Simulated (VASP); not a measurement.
**Cu2WS4 under changes of volume**

One of the cells (23.422 Å³/atom); the others are scaled copies at fixed shape and fractional positions:

```
CELL_PARAMETERS angstrom
5.44986 0.00000 0.00000
0.00000 5.44986 0.00000
0.00000 0.00000 5.52025
ATOMIC_POSITIONS crystal
W 0.00000 0.00000 0.00000
Cu 0.50000 0.00000 0.00000
Cu 0.00000 0.50000 0.00000
S 0.76185 0.23815 0.23519
S 0.23815 0.23815 0.76481
S 0.76185 0.76185 0.76481
S 0.23815 0.76185 0.23519
```

The cell comes from a database or a generator and needn't be the stable form of this composition.

```yaml
Program: VASP 6.6.1
Functional: PBE
Potentials_or_basis: VASP PAW PBE potentials, release 64 (W_sv, Cu, S)
Cutoff: 520 eV
k_mesh: 5 × 5 × 5
Occupations: fermi-dirac, width 0.05 eV
Spin: no spin polarisation
```

| volume (Å³/atom) | energy over the lowest point (meV/atom) | pressure (GPa) | gap on the mesh (eV) | largest force (eV/Å) |
| --- | --- | --- | --- | --- |
| 21.585 | ? | ? | ? | ? |
| 22.045 | 27.50 | 6.2 | 1.65 | 1.105 |
| 22.504 | 12.64 | 4.1 | 1.63 | 0.680 |
| 23.422 | 0.00 | 0.4 | 1.59 | 0.096 |
| 23.882 | 1.10 | -1.2 | 1.56 | 0.425 |
| 24.341 | 6.50 | -2.6 | 1.54 | 0.740 |

Question: What does the run at 21.585 Å³/atom give?

Answer: Energy over the lowest point 48.91 meV/atom; pressure 8.7 GPa; gap on the mesh 1.68 eV; largest force 1.564 eV/Å.

Worked out: A Birch-Murnaghan fit of order 3 (a polynomial in V^(-2/3)) to the other rows has its minimum at 23.54 Å³/atom with B0 = V·E''(V) = 83 GPa and B' = 4.4 at fixed shape and positions, which overstates the stiffness. It gives 48.96 meV/atom at 21.585 Å³/atom, against the run's 48.91, and -dE/dV = 8.7 GPa, against 8.7. A straight line through the other rows of the gap, of slope -1.12 eV per unit of ln V, extrapolates to 1.68 eV, against the run's 1.68.

Energies are extrapolated to zero smearing.

Caveats: spin-orbit coupling is left out, which moves the levels of the heavy elements; an odd mesh through Γ misses points on the zone boundary, where band edges often lie; this functional lacks dispersion, which binds the layers, so the pressure and a relaxed spacing across them are unreliable (some runs); forces of over 1 eV/Å show positions far from the minimum, so gaps and moduli don't describe the material at rest (some runs).

Timing: 6 timed runs behind this (PBE equation of state; inputs of 7 atoms) needed 3.6 to 4.7 min of wall time each (median 4.1 min), on one MPI rank of Intel Xeon Platinum 8375C (Ice Lake). Launch command: `mpirun -np 1 vasp_std > vasp.out`. The hosts were shared with other jobs, which can slow a run.
